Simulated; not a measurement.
## Deforming TaRu

```
CELL_PARAMETERS angstrom
3.05300 0.00000 0.00000
0.00000 3.05300 0.00000
0.00000 0.00000 3.38900
ATOMIC_POSITIONS crystal
Ta 0.50000 0.50000 0.50000
Ru 0.00000 0.00000 0.00000
```

Atoms are numbered in the order listed.

The conventional cell has a = 3.053 Å, b = 3.053 Å, c = 3.389 Å, α = 90.00°, β = 90.00°, γ = 90.00°. Ta (atom 1) is surrounded by 8 Ru at 2.74 Å and 4 Ta at 3.05 Å. Ru (atom 2) has 8 Ta at 2.74 Å and 4 Ru at 3.05 Å as nearest neighbours.

The cell is COD entry 1523017, as deposited and not checked against the literature; nothing was relaxed.

Spin polarisation is left out, and whether a magnetic state lies lower isn't shown here.

No spin–orbit coupling, which matters for the heavy atoms here.

Computed with an electronic-structure code, DFT, PBE, all-electron LAPW, scalar-relativistic.

Sampling and basis: a Γ-centred 11×11×10 k mesh, Fermi–Dirac smearing of 0.05 eV, basis error target 0.5 meV/atom, no spin polarisation.

The unchanged cell is at 3.44 GPa.

In a metal, stresses and small energies carry noise from the k mesh.

x, y and z are the Cartesian axes of the cell as listed; fractional coordinates follow a strain, and an engineering shear is twice the off-diagonal strain component.

With xy engineering shear strain of +1.5 %: energy change under 1 meV/atom; stress change (xx, yy, zz, yz, xz, xy) 0.02, 0.02, 0.07, 0.00, 0.00, -1.12 GPa, compression positive.

With this change (z strained by +1 % at fixed volume), what becomes of the energy and stress?

Energy change under 1 meV/atom; stress change (xx, yy, zz, yz, xz, xy) 0.64, 0.64, -0.95, 0.00, 0.00, 0.00 GPa, compression positive.

With atom 2 (Ru) moved by (0.0693, 0.0693, 0.0693) Å: energy change +20 meV/atom; stress change (xx, yy, zz, yz, xz, xy) 1.03, 1.03, 1.18, 0.19, 0.19, 0.16 GPa, compression positive; change of the force on Ru2 (-0.384, -0.384, -0.375) eV/Å.

What force constant does this one finite step give for Ru2 along its displacement (all its periodic images move with it)?

k = −ΔF·u/|u|² = 5.50 eV/Å², so the force pulls the atom back.

Timing: 4 timed runs behind this (inputs of 2 atoms) needed 68 s to 4.5 min of wall time each, on one thread of Arm Neoverse V1 (where recorded). Some hosts were shared, so the times are rough. The program was a development build.
